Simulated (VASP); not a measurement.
# SnS (Pnma) in VASP: settings compared, part 3 of 3

VASP 6.6.1. The steps go on from the part before.

**5. Density of states, PBE**

Contents of POSCAR:

```
SnS                                     
1.0
   11.1022354472      0.0000000000      0.0000000000
    0.0000000000      3.9856078082     -0.0000000000
    0.0000000000      0.0000000000      4.2298583235
  Sn              S             
     4     4
Direct
     0.1185163126585520    0.2500000000000000    0.1099910988655009
     0.3814836873414479    0.7500000000000000    0.6099910988655010
     0.6185163126585520    0.2500000000000000    0.3900089011344991
     0.8814836873414480    0.7500000000000000    0.8900089011344990
     0.8532534970086473    0.2500000000000000    0.4743740982827416
     0.6467465029913527    0.7500000000000000    0.9743740982827416
     0.3532534970086472    0.2500000000000000    0.0256259017172584
     0.1467465029913527    0.7500000000000000    0.5256259017172584
```

Contents of INCAR.step1:

```
  PREC = Accurate
  ENCUT = 520
  EDIFF = 1E-6
  ISMEAR = 0
  SIGMA = 0.03
  LREAL = F
  LASPH = T
  NELM = 80
  ALGO = Fast
  ISIF = 2
  LWAVE = F
  LCHARG = T
  GGA = PE
  KPAR = 2
```

Contents of KPOINTS.step1:

```
Automatic mesh
0
Gamma
  4 8 6
```

Contents of INCAR.step2:

```
  PREC = Accurate
  ENCUT = 520
  EDIFF = 1E-6
  ISMEAR = -5
  SIGMA = 0.03
  LREAL = F
  LASPH = T
  NELM = 80
  ALGO = Fast
  ISIF = 2
  LWAVE = F
  LCHARG = F
  GGA = PE
  LORBIT = 11
  KPAR = 2
  NEDOS = 1001
  ICHARG = 11
```

Contents of KPOINTS.step2:

```
Automatic mesh
0
Gamma
  6 12 9
```

Potentials or basis: VASP PAW PBE potentials, release 64 (Sn_d, S).

Command:

```
$ cat potpaw_PBE.64/Sn_d/POTCAR potpaw_PBE.64/S/POTCAR > POTCAR
$ cp INCAR.step1 INCAR
$ cp KPOINTS.step1 KPOINTS
$ mpirun -np 2 vasp_std > vasp.out
$ cp INCAR.step2 INCAR
$ cp KPOINTS.step2 KPOINTS
$ mpirun -np 2 vasp_std > vasp.out
```

OUTCAR:

```text
PREC = Accurate
   ENCUT = 520
   EDIFF = 1E-6
   ISMEAR = -5
   LREAL = F
   LASPH = T
   NELM = 80
   ISIF = 2
   GGA = PE
   LORBIT = 11
   ICHARG = 11

 ion  position               nearest neighbor table
   1  0.119  0.250  0.110-   7 2.63   8 2.68   8 2.68   8 3.19   8 3.19   4 3.43   4 3.43
   2  0.381  0.750  0.610-   8 2.63   7 2.68   7 2.68   7 3.19   7 3.19   3 3.43   3 3.43
   3  0.619  0.250  0.390-   5 2.63   6 2.68   6 2.68   6 3.19   6 3.19   2 3.43   2 3.43
   4  0.881  0.750  0.890-   6 2.63   5 2.68   5 2.68   5 3.19   5 3.19   1 3.43   1 3.43
   5  0.853  0.250  0.474-   3 2.63   4 2.68   4 2.68   4 3.19   4 3.19
   6  0.647  0.750  0.974-   4 2.63   3 2.68   3 2.68   3 3.19   3 3.19
   7  0.353  0.250  0.026-   1 2.63   2 2.68   2 2.68   2 3.19   2 3.19
   8  0.147  0.750  0.526-   2 2.63   1 2.68   1 2.68   1 3.19   1 3.19

  LATTYP: Found a simple orthorhombic cell.
 ALAT       =     3.9856078082
 B/A-ratio  =     1.0612831285
 C/A-ratio  =     2.7855815177

  Lattice vectors:

 A1 = (   0.0000000000,   3.9856078082,   0.0000000000)
 A2 = (   0.0000000000,   0.0000000000,   4.2298583235)
 A3 = (  11.1022354472,   0.0000000000,   0.0000000000)

[... 1430 lines left out ...]
  -------------------------------------------------------------------------------------
  Total        3.7686734      3.8053433      3.8103642      0.0000000      0.0000000      0.0000000
  in kB       32.2602898     32.5741887     32.6171682      0.0000000      0.0000000      0.0000000
  external PRESSURE =      32.4838823 kB  Pullay stress =       0.0000000 kB

 VOLUME and BASIS-vectors are now :
 -----------------------------------------------------------------------------
  energy-cutoff  :      520.00
  volume of cell :      187.17
      direct lattice vectors                 reciprocal lattice vectors
    11.102235447  0.000000000  0.000000000     0.090071950  0.000000000  0.000000000
     0.000000000  3.985607808  0.000000000     0.000000000  0.250902760  0.000000000
     0.000000000  0.000000000  4.229858324     0.000000000  0.000000000  0.236414538

 POSITION                                       TOTAL-FORCE (eV/Angst)
 -----------------------------------------------------------------------------------
      1.31580      0.99640      0.46525        -0.058358      0.000000     -0.038224
      4.23532      2.98921      2.58018         0.058358     -0.000000     -0.038224
      6.86691      0.99640      1.64968        -0.058358      0.000000      0.038224
      9.78644      2.98921      3.76461         0.058358     -0.000000      0.038224
      9.47302      0.99640      2.00654         0.033068      0.000000     -0.031076
      7.18033      2.98921      4.12146        -0.033068     -0.000000     -0.031076
      3.92190      0.99640      0.10839         0.033068     -0.000000      0.031076
      1.62921      2.98921      2.22332        -0.033068     -0.000000      0.031076
 -----------------------------------------------------------------------------------
    total drift:                               -0.000000     -0.000000      0.000000

  FREE ENERGIE OF THE ION-ELECTRON SYSTEM (eV)
  ---------------------------------------------------
  free  energy   TOTEN  =       -35.3135031007 eV

  energy  without entropy=      -35.3135031007  energy(sigma->0) =      -35.31350310

 total charge

# of ion       s       p       d       tot
------------------------------------------
    1        1.347   0.746  10.012  12.104
    2        1.347   0.746  10.012  12.104
    3        1.347   0.746  10.012  12.104
    4        1.347   0.746  10.012  12.104
    5        1.354   2.348   0.000   3.702
    6        1.354   2.348   0.000   3.702
    7        1.354   2.348   0.000   3.702
    8        1.354   2.348   0.000   3.702
--------------------------------------------------
tot         10.803  12.376  40.048  63.227
```

OSZICAR.step1:

```text
N       E                     dE             d eps       ncg     rms          rms(c)
DAV:   1     0.921237984677E+03    0.92124E+03   -0.37372E+04  6208   0.227E+03
DAV:   2     0.129236832426E+03   -0.79200E+03   -0.76805E+03  5768   0.666E+02
DAV:   3    -0.252092688273E+02   -0.15445E+03   -0.14778E+03  6928   0.219E+02
[... 11 lines left out ...]
RMM:  15    -0.353162505175E+02    0.20084E-03   -0.21905E-04  8288   0.443E-02    0.101E-01
RMM:  16    -0.353161879349E+02    0.62583E-04   -0.21980E-04  8618   0.456E-02    0.592E-02
RMM:  17    -0.353161890948E+02   -0.11600E-05   -0.11224E-05  7816   0.157E-02    0.493E-02
RMM:  18    -0.353161876691E+02    0.14257E-05   -0.10960E-05  6310   0.128E-02    0.407E-02
RMM:  19    -0.353161878713E+02   -0.20219E-06   -0.25599E-06  5342   0.867E-03
   1 F= -.35316188E+02 E0= -.35316188E+02  d E =-.837900E-23
```

It took 6.4 min on 2 MPI ranks of Intel Xeon 6975P-C (Granite Rapids), shared host; peak memory 0.89 GiB.

What came out:

- Valence electrons inside the program's atomic spheres: Sn 12.10; S 3.70

States per cell in windows of 1 eV (zero at the valence-band top; states under -8 eV left out):
| from (eV) | total | S5_p | S6_p | S7_p | S8_p | Sn1_p | Sn2_p |
| --- | --- | --- | --- | --- | --- | --- | --- |
| -8.0 | 3.72 | 0.10 | 0.10 | 0.10 | 0.10 | 0.01 | 0.01 |
| -7.0 | 3.00 | 0.10 | 0.10 | 0.10 | 0.10 | 0.02 | 0.02 |
| -6.0 | 1.23 | 0.06 | 0.06 | 0.06 | 0.06 | 0.03 | 0.03 |
| -5.0 | 4.07 | 0.30 | 0.30 | 0.30 | 0.30 | 0.15 | 0.15 |
| -4.0 | 5.49 | 0.48 | 0.48 | 0.48 | 0.48 | 0.17 | 0.17 |
| -3.0 | 6.75 | 0.70 | 0.70 | 0.70 | 0.70 | 0.15 | 0.15 |
| -2.0 | 4.16 | 0.34 | 0.34 | 0.34 | 0.34 | 0.11 | 0.11 |
| -1.0 | 2.98 | 0.25 | 0.25 | 0.25 | 0.25 | 0.06 | 0.06 |
| 0.0 | 0.08 | 0.00 | 0.00 | 0.00 | 0.00 | 0.01 | 0.01 |
| 1.0 | 3.71 | 0.09 | 0.09 | 0.09 | 0.09 | 0.28 | 0.28 |
| 2.0 | 5.12 | 0.16 | 0.16 | 0.16 | 0.16 | 0.40 | 0.40 |
| 3.0 | 5.17 | 0.19 | 0.19 | 0.19 | 0.19 | 0.41 | 0.41 |
| 4.0 | 1.92 | 0.08 | 0.08 | 0.08 | 0.08 | 0.14 | 0.14 |
| 5.0 | 0.00 | 0.00 | 0.00 | 0.00 | 0.00 | 0.00 | 0.00 |

**6. Against experiment**

Step 4. A measured gap of SnS is 1.09 eV (indirect; 300 K; “Linear dichroism of the optical properties of SnS and SnSe van der Waals crystals”, 2024, arxiv:2409.17412); the calculated 0.77 eV misses it by -0.32 eV. 2 values of this kind are on record (1.09 to 1.16 eV); this one was drawn at random. Spin-orbit coupling on Sn is left out. The value is that of PBE on a finite k mesh, which can miss the band edges, without temperature or zero-point motion. Semilocal functionals fall short of measured gaps as a rule.
